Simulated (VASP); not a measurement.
Zr2Au: single point with PBE

The system is Zr2Au.

```
Zr Au
1.0
    -1.63600    1.63600    5.75000
     1.63600   -1.63600    5.75000
     1.63600    1.63600   -5.75000
Zr Au
2 1
Direct
  0.34000 0.34000 0.00000
  0.66000 0.66000 0.00000
  0.00000 0.00000 0.00000
```

| Quantity | Value |
| --- | --- |
| Program | VASP 6.6.1 |
| Task | single point |
| Functional | PBE |
| Potentials or basis | VASP PAW PBE potentials, release 64 (Zr_sv, Au) |
| Cutoff | 520 eV |
| k mesh | 8 × 8 × 8 |
| Occupations | gaussian, width 0.1 eV |
| Spin | no spin polarisation |

* Pressure: 5.0 GPa
* Largest force: 0.035 eV/Å
* Band gap on the k mesh: none (metal or under the smearing width)

Forces in eV/Å, atoms in the order of the input:
```
Zr   0.000  0.000 -0.035
Zr   0.000  0.000  0.035
Au   0.000  0.000  0.000
```

Levels at points of the mesh, in eV from the Fermi level:
| k point | band 13 | band 14 | band 15 | band 16 | band 17 | band 18 | band 19 | band 20 | band 21 | band 22 |
| --- | --- | --- | --- | --- | --- | --- | --- | --- | --- | --- |
| (0.00, 0.00, 0.00) | -4.71 | -4.33 | -3.26 | -1.98 | -0.57 | 0.63 | 1.67 | 1.67 | 2.48 | 2.55 |
| (0.50, 0.00, 0.00) | -4.80 | -3.25 | -2.73 | -1.18 | -0.94 | 0.41 | 0.46 | 0.73 | 0.82 | 1.47 |
| (0.50, 0.50, 0.00) | -3.54 | -2.56 | -2.27 | -2.15 | -1.10 | -0.76 | 1.38 | 1.89 | 3.90 | 3.96 |
| (0.50, 0.50, 0.50) | -4.71 | -4.69 | -4.32 | -1.49 | -0.66 | 0.03 | 0.84 | 0.84 | 2.91 | 3.03 |

Run time: 2.4 min on 1 thread of AMD EPYC 9R45 96-Core Processor (Zen 5), on a shared host, peak memory 0.33 GiB.

Spin-orbit coupling is left out, which matters for the levels of Au.
